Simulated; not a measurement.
The system is NbRu.

```
Ru Nb
1.0
     3.00000    0.00000    0.00000
     0.00000    3.00000    0.00000
     0.00000    0.00000    3.38000
Ru Nb
1 1
Direct
  0.50000 0.50000 0.50000
  0.00000 0.00000 0.00000
```

Base run:

- Program: an electronic-structure code
- Functional: LDA
- Potentials or basis: all-electron LAPW, scalar-relativistic
- Cutoff: 256 eV (chosen from the basis error)
- Basis error allowed: 0.001 eV/atom
- k mesh: 9 × 9 × 8
- Occupations: gaussian, width 0.02 eV
- Spin: no spin polarisation

Its results: band gap on the k mesh none (metal or under the smearing width); pressure -0.5 GPa.

The run is repeated on the same cell with these changes: functional from LDA to RPBE; occupations from gaussian, width 0.02 eV to gaussian, width 0.1 eV. What comes out?

Band gap on the k mesh none (metal or under the smearing width); pressure 16.6 GPa.

Caveats: so large a pressure means that the cell lies far from this level's equilibrium, or that cutoff or potentials fall short (some runs).

Wall time of the runs with 2 atoms in the input: LDA single point, 22 s; RPBE single point, 24 s. They ran on one thread of Arm Neoverse V2. This isn't a like-for-like benchmark. The hosts were shared, so the times are rough. The program was a development build.
